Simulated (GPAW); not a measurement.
A run of GPAW 26.7.0 is set up as follows.

The input run.py:

```python
from ase import Atoms
from ase.eos import EquationOfState
from ase.io import Trajectory
from ase.units import GPa
from gpaw import GPAW, PW

atoms = Atoms(['Au'],
              cell=[[-1.657269, 1.657269, 1.657269],
                    [1.657269, -1.657269, 1.657269],
                    [1.657269, 1.657269, -1.657269]],
              scaled_positions=[[0.0, 0.0, 0.0]],
              pbc=True)

traj = Trajectory('eos.traj', 'w')
volumes, energies = [], []
for x in [0.94, 0.96, 0.98, 1.0, 1.02, 1.04, 1.06]:
    a = atoms.copy()
    a.set_cell(atoms.cell * x**(1 / 3), scale_atoms=True)
    calc = GPAW(mode=PW(600),
                xc='MGGA_X_R2SCAN+MGGA_C_R2SCAN',
                kpts={'size': (11, 11, 11), 'gamma': True},
                occupations={'name': 'fermi-dirac', 'width': 0.05},
                nbands=14,
                convergence={'density': 1e-05, 'energy': 1e-05},
                maxiter=150,
                txt=f'eos-{x:.2f}.txt')
    a.calc = calc
    energies.append(a.get_potential_energy(force_consistent=True))
    volumes.append(a.get_volume())
    p = -a.get_stress()[:3].mean() / GPa
    calc.write(f'eos-{x:.2f}.gpw')
    traj.write(a)
    print(f'{x:.2f} {volumes[-1]:10.4f} A^3 {energies[-1]:14.6f} eV {p:9.3f} GPa', flush=True)

v0, e0, B = EquationOfState(volumes, energies, eos='birchmurnaghan').fit()
print(f'V0 = {v0:.4f} A^3, E0 = {e0:.6f} eV, B0 = {B / GPa:.2f} GPa')
```

Potentials or basis: GPAW PAW data sets (gpaw-data 1.2.1), pw.

Run with:

```sh
$ OMP_NUM_THREADS=1 python run.py
```

(1) What does it give for the bulk modulus?

(2) What does it give for the equilibrium volume?

Answers

(1) 148 GPa (rough).

(2) 17.97 Å³/atom (rough: see the caveat).

Caveat: with this Au data set, volumes or pressures lay over 1.5 % or 2 GPa off other programs in two to four cells of ten; the PAW data sets were made with another functional, which shifts forces and pressure a little.

Cost: a run of the r2SCAN equation of state behind this needed 4 min on one thread of Arm Neoverse V2. The host was shared, so the time is rough.
